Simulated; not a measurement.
The system is TiTeSe.

```
Te Se Ti
1.0
     3.68513    0.00000    0.00000
    -1.84256    3.19141    0.00000
     0.00000    0.00000    6.63475
Te Se Ti
1 1 1
Cartesian
  1.8426 1.0638 1.6698
  0.0000 2.1276 5.1062
  0.0000 0.0000 6.4935
```

The cell comes from a database or a generator and needn't be the stable form of this composition.

Base run:

```yaml
Program: an electronic-structure code
Functional: PBEsol
Potentials_or_basis: built-in PAW
Cutoff: 420 eV
Density_cutoff: 1680 eV
k_mesh: 8 × 8 × 4
Occupations: fermi-dirac, width 0.05 eV
Spin: spin-orbit coupling, no magnetisation
```

Its results: band gap on the k mesh none (metal or under the smearing width); pressure -2.6 GPa; largest force 0.098 eV/Å.

Q: After a change of settings the same cell gave: band gap on the k mesh 0.36 eV, indirect (least direct gap 1.27 eV); pressure 5.3 GPa; largest force 0.896 eV/Å. Which change was it?
A. spin from spin-orbit coupling, no magnetisation to no spin polarisation; potential files from those of the base run to others of the same set; hubbard terms from none to Ti d U = 8 eV; hubbard projectors from none to ortho-atomic (the default)
B. spin from spin-orbit coupling, no magnetisation to no spin polarisation; potential files from those of the base run to others of the same set
C. spin from spin-orbit coupling, no magnetisation to no spin polarisation; potential files from those of the base run to others of the same set; hubbard terms from none to Ti d U = 1 eV; hubbard projectors from none to ortho-atomic (the default)

A: A.

Caveats: this functional lacks dispersion, which binds the layers, so the pressure and a relaxed spacing across them are unreliable; the PAW data sets come from PBE, with cores solved anew for the run's functional, which leaves a small shift of forces and pressure; spin-orbit coupling is left out, which moves the levels of the heavy elements (some runs).

Not every run made on this cell is shown here.

Wall time of the runs with 3 atoms in the input: PBEsol+U band structure (7 runs), 15 to 20 s each; PBEsol band structure, 17 s; PBEsol band structure with spin-orbit coupling, 79 s. They ran on 2 threads of Arm Neoverse V1. Launch command: `dft run input.yaml --threads 2 --pin off --max-ram 5632MiB --backend cpu --events-out ev --progress --plain --runs-dir out`. Each time covers all that its run computed. The hosts were shared, and the program was a development build.
